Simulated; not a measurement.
# MgSe: a single-point run

Aim: a sound single-point run of MgSe. The structure is shown as the input types it.

The COD entry's cell or inner coordinates are ideal or old and differ from later refinements, so a difference from it is no clean test against experiment.

Computed with an electronic-structure code (density functional or hybrid calculation with the settings of its input, plane waves (as first typed), unless a step's input says otherwise).

4 further runs of the same task are left out: 4 that didn't finish.

## (1) The structure to begin with

The structure is cubic, space group Fm-3m (No. 225). The conventional cell has a = 5.473 Å, b = 5.473 Å, c = 5.473 Å, α = 90.00°, β = 90.00°, γ = 90.00°. Around Mg (site symmetry m-3m) lie 6 Se at 2.74 Å. Se (site symmetry m-3m) has 6 Mg at 2.74 Å as nearest neighbours.

As a file:

```xyz
2
Lattice="0.0000 2.7363 2.7363 2.7363 0.0000 2.7363 2.7363 2.7363 0.0000" Properties=species:S:1:pos:R:3 pbc="T T T"
Mg    0.0000    0.0000    0.0000
Se    2.7363    2.7363    2.7363
```

## (2) The calculation

Contents of input.yaml:

```yaml
crystal:
  lattice:
    - [0.0, 2.7362756105, 2.7362756105]
    - [2.7362756105, 0.0, 2.7362756105]
    - [2.7362756105, 2.7362756105, 0.0]
  atoms:
    - { symbol: Mg, position: [0.0, 0.0, 0.0] }
    - { symbol: Se, position: [0.5, 0.5, 0.5] }
kpoints:
  mp_grid: { grid: [1, 1, 1] }
hamiltonian:
  xc: pbe
scf:
  occupations: { method: fixed }
  n_extra_bands: 4
output:
  forces: true
  stress: true
  eigenvalues: true
```

Run with:

```sh
dft run input.yaml --threads 4 --pin off --max-ram 3686MiB --backend cpu --events-out ev --progress --plain --runs-dir out
```

What happens when this is run?

This run ends as converged. It gives a pressure of 49 GPa, which is large; a structure far from rest gives such values too, whatever the setting.

Look at the input: kpoints.mp_grid.grid is [1, 1, 1]. Band dispersion is ignored when only one k-point is used.

The test: set kpoints.mp_grid.grid to [6, 6, 6].

Cost: of two timed runs behind this (inputs of 2 atoms), the shorter needed 1.1 s of wall time and the longer 1.3 s, on 4 threads (processor not recorded). Of these: PBE single point, 1.3 s. The program was a development build.
